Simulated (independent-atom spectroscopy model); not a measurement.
# AgPd: neutron scattering length density

Material: AgPd, density 11.118 g/cm³ (from a DFT-relaxed cell). Computed from tabulated neutron scattering lengths and cross sections; absorption goes as the wavelength, and magnetic scattering is left out.

Wavelength 1 Å.

- Scattering length density: 3.70 × 10⁻⁶ Å⁻²
- Critical q: 0.0136 Å⁻¹
- Absorption coefficient: 1.22 cm⁻¹
- Incoherent coefficient: 0.0210 cm⁻¹
- N × coherent cross section (no crystal structure): 0.275 cm⁻¹
- 1/e length, absorption and incoherent: 8.06 mm
- X-ray scattering length density at Cu Kα (rₑNΣf₁, Henke): 82.2 × 10⁻⁶ Å⁻²
